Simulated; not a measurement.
**Structure search for ErZn**

Theory: DFT PBE, scalar-relativistic, plane waves, PAW, and for the lanthanide a 4f-in-core norm-conserving potential. Settings: cutoff 770 eV, Γ-centred meshes spaced at most about 0.3 Å⁻¹, and about 0.25 Å⁻¹ or finer for metals (2π included), Gaussian smearing. No spin polarisation.

Energies over the elements count from the elements' standard structures at the same level, with no fitted energy shifts.

Temperature and zero-point effects are left out. The comparison covers the computed candidates alone.

Invented guesses and database cells were relaxed alike, and ends that match in structure were merged. ΔE counts from the first row. Coordination counts all near atoms (those within 1.25 times the shortest distance at each site; a plus sign parts nearer from farther groups). The ends were matched against large subsets of the Crystallography Open Database and the Materials Project, so a missing match doesn't prove that a structure is unreported.

```csv
#,reached from,type and space group,atoms,Å³/atom,coordination,ΔE (meV/atom),gap on mesh (eV),in databases,checks
1,a Materials Project cell,"caesium chloride, Pm-3m (No. 221)",2,21.9,"Er 8+6, Zn 8+6",0,0.00,Materials Project,no imaginary mode at Γ (other wave vectors untested)
2,NdTm type (P-6m2),P-6m2 (No. 187),2,23.8,"Er 6+6, Zn 6+6",303,0.00,no match,-
3,GdBi type (Fm-3m),"rock salt, Fm-3m (No. 225)",2,25.0,"Er 6, Zn 6",313,0.00,no match,-
```

The lowest: Space group Pm-3m (No. 221), cubic, a = 3.526 Å. Around Er lie 8 Zn at 3.05 Å and 6 Er at 3.53 Å; Zn is surrounded by 8 Er at 3.05 Å and 6 Zn at 3.53 Å. Its energy over the elements is −0.37 eV/atom. Whether it is stable depends on the other phases of the system, which aren't compared here. Materials Project cells can be hypothetical, and an observed structure of this formula, if there is one, may be missing.

```xyz
2
Lattice="3.5262 0.0000 0.0000 0.0000 3.5262 0.0000 0.0000 0.0000 3.5262" Properties=species:S:1:pos:R:3 pbc="T T T"
Er    0.0000    0.0000    0.0000
Zn    1.7631    1.7631    1.7631
```

The second: Space group P-6m2 (No. 187), hexagonal, a = 3.473 Å, c = 4.566 Å. Around Er lie 6 Zn at 3.04 Å and 6 Er at 3.47 Å; Zn is surrounded by 6 Er at 3.04 Å and 6 Zn at 3.47 Å. Counting all near atoms, the first has Er 8+6, Zn 8+6 and the second has Er 6+6, Zn 6+6. Cells relaxed within their symmetry can be saddle points.

Space group P-6m2 (No. 187). a = 3.473 Å, b = 3.473 Å, c = 4.566 Å, α = 90.00°, β = 90.00°, γ = 120.00°
```json
{"atom": "Er", "site": "1f", "symmetry": "-6m2", "x": "0.6667", "y": "0.3333", "z": "0.5000"}
{"atom": "Zn", "site": "1c", "symmetry": "-6m2", "x": "0.3333", "y": "0.6667", "z": "0.0000"}
```

Some types were kept out of the candidates beforehand, so the set may lack a known form.

The lanthanide is trivalent by construction, without f bands, f moments or other valences. The reference runs of the other elements, and any phases without the lanthanide, used 420 eV, which shifts energies against them by under 10 meV/atom. The lanthanide's reference is the lowest of its hcp, dhcp and fcc cells.
